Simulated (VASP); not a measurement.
# CdAg under changes of volume

One of the cells (18.832 Å³/atom); the others are scaled copies at fixed shape and fractional positions:

```xyz
2
Lattice="3.3521 0.0000 0.0000 0.0000 3.3521 0.0000 0.0000 0.0000 3.3521" Properties=species:S:1:pos:R:3 pbc="T T T"
Cd    1.6760    1.6760    1.6760
Ag    0.0000    0.0000    0.0000
```

- Program: VASP 6.6.1
- Functional: PBE
- Potentials or basis: VASP PAW PBE potentials, release 64 (Cd, Ag)
- Cutoff: 520 eV
- k mesh: 8 × 8 × 8
- Occupations: fermi-dirac, width 0.05 eV
- Spin: no spin polarisation

| volume (Å³/atom) | energy over the lowest point (meV/atom) | pressure (GPa) |
| --- | --- | --- |
| 17.355 | 73.65 | 12.3 |
| 17.724 | 48.48 | 9.5 |
| 18.094 | ? | ? |
| 18.832 | 6.36 | 3.0 |
| 19.202 | 1.37 | 1.3 |
| 19.571 | 0.00 | -0.2 |

Task: What does the run at 18.094 Å³/atom give?

Result: Energy over the lowest point 29.34 meV/atom; pressure 7.0 GPa.

Worked out: A Birch-Murnaghan fit of order 3 (a polynomial in V^(-2/3)) to the other rows has its minimum at 19.54 Å³/atom with B0 = V·E''(V) = 74 GPa and B' = 5.8. It gives 29.30 meV/atom at 18.094 Å³/atom, against the run's 29.34, and -dE/dV = 7.1 GPa, against 7.0.

Energies are extrapolated to zero smearing.

Cost: 6 timed runs behind this (PBE equation of state; inputs of 2 atoms) needed 9 to 20 s of wall time each (median 17 s), on one MPI rank of Intel Xeon Platinum 8488C (Sapphire Rapids). Launch command: `mpirun -np 1 vasp_std > vasp.out`. The hosts were shared, so the times are rough.
